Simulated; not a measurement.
How much do the gradients of Ba₂H₃NO₆ depend on the method?

Cell: a measured structure from the Crystallography Open Database (COD), ions relaxed with PBE at fixed cell.

```
Ba H N O
1.0
     6.90690    0.00000    0.00000
    -3.45345    5.98155    0.00000
     0.00000    0.00000    3.80280
Ba H N O
2 3 1 6
Direct
  0.33333 0.66667 0.00000
  0.66667 0.33333 0.00000
  0.30759 0.00000 0.50000
  0.69241 0.69241 0.50000
  0.00000 0.30759 0.50000
  0.00000 0.00000 0.00000
  0.18265 0.18265 0.00000
  0.00000 0.81735 0.00000
  0.81735 0.00000 0.00000
  0.44843 0.00000 0.50000
  0.55157 0.55157 0.50000
  0.00000 0.44843 0.50000
```

Sites (sets of like atoms) are named by element and the number of their first atom in this list.

First run. All values are calculated (DFT, PBE, plane waves and PAW, scalar-relativistic, 420 eV cutoff, Γ-centred 4×4×6 k-points, Fermi–Dirac smearing 0.02 eV), not measured.

```
site  atom  V_zz (10²¹ V/m²)     η
  Ba     1             -7.33  0.00
   H     3              4.40  0.00
   N     6             -1.22  0.00
  O7     7              21.2  0.82
 O10    10             13.29  0.02
```

Second run. The same atoms and settings, except that the gradients are read without the response of the frozen cores to their surroundings (frozen_core: stored), which the first run includes.

Task: What does the second run give?

Result: 

```json
{"site": "Ba", "atom": "1", "V_zz": "-7.17", "η": "0.00", "change of V_zz": "+0.16"}
{"site": "H", "atom": "3", "V_zz": "4.40", "η": "0.00", "change of V_zz": "0.00"}
{"site": "N", "atom": "6", "V_zz": "-1.35", "η": "0.00", "change of V_zz": "-0.13"}
{"site": "O7", "atom": "7", "V_zz": "21.8", "η": "0.81", "change of V_zz": "+0.58"}
{"site": "O10", "atom": "10", "V_zz": "13.65", "η": "0.02", "change of V_zz": "+0.36"}
```

The largest change of V_zz is on O7, from 21.2 to 21.8. In per cent, |V_zz| changes by -2 on Ba, 0 on H, +11 on N, +3 on O (all sites that start above 0.5).

Without spin–orbit coupling (the program notes it for Ba) the gradients can shift by some per cent, and by up to a factor of two, as the program warns. The entry's hydrogen positions were far off; the other atoms hardly move on relaxation.

Cost: of two timed runs behind this (inputs of 12 atoms), the shorter took 13 s of wall time and the longer 46 s, on one thread of Intel Xeon 6975P-C (Granite Rapids). Launch command: `dft run input.yaml --threads 1 --pin off --max-ram 2560MiB --backend cpu --events-out ev --progress --plain --runs-dir out`. The hosts were shared with other jobs. The program was a development build.
